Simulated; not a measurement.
Set up this calculation, as the native input.

```yaml
Task: band structure
Functional: r2SCAN
Potentials_or_basis: built-in PAW
Cutoff: "500 eV (not typed: the program's choice for these potentials)"
k_mesh: 8 × 8 × 8
Occupations: fermi-dirac, width 0.05 eV
Spin: no spin polarisation
Path: "[[\"G\", \"X\", \"W\", \"K\", \"G\", \"L\", \"U\", \"W\", \"L\", \"K\"], [\"U\", \"X\"]]"
Points_for_each_segment_of_the_path: 14
```

LuSb:

```
Lu Sb
1.0
     0.00000    3.03933    3.03933
     3.03933    0.00000    3.03933
     3.03933    3.03933    0.00000
Lu Sb
1 1
Direct
  0.00000 0.00000 0.00000
  0.50000 0.50000 0.50000
```

The cell is a database's computed one.

The input as run:

input.yaml

```yaml
crystal:
  lattice:
    - [0.0, 3.0393308489, 3.0393308489]
    - [3.0393308489, 0.0, 3.0393308489]
    - [3.0393308489, 3.0393308489, 0.0]
  atoms:
    - { symbol: Lu, position: [0.0, 0.0, 0.0] }
    - { symbol: Sb, position: [0.5, 0.5, 0.5] }
hamiltonian:
  xc: r2scan
  pseudopotentials: { kind: paw }
kpoints:
  mp_grid: { grid: [8, 8, 8] }
  band_path:
    path:
      - [[0.0, 0.0, 0.0], [0.5, 0.0, 0.5], [0.5, 0.25, 0.75], [0.375, 0.375, 0.75], [0.0, 0.0, 0.0], [0.5, 0.5, 0.5], [0.625, 0.25, 0.625], [0.5, 0.25, 0.75], [0.5, 0.5, 0.5], [0.375, 0.375, 0.75]]
      - [[0.625, 0.25, 0.625], [0.5, 0.0, 0.5]]
    npoints: 14
scf:
  occupations: { method: fermi_dirac, width: 0.05 }
  n_extra_bands: 6
output:
  forces: true
  stress: true
  eigenvalues: true
  fatbands: false
```

Potentials or basis: built-in PAW.

Launch:

```console
$ dft run input.yaml --threads 2 --pin off --max-ram 5632MiB --backend cpu --events-out ev --progress --plain --runs-dir out
```

It gave:

The pressure is -0.1 GPa and the band gap on the k mesh is none (metal or under the smearing width).

Caveat: spin-orbit coupling is left out, which moves the levels of the heavy elements; the PAW data sets come from PBE, with cores solved anew for the run's functional, which leaves a small shift of forces and pressure.

Wall time 9.1 s on 2 threads of Arm Neoverse V1, on a shared host, peak memory 0.5 GiB.
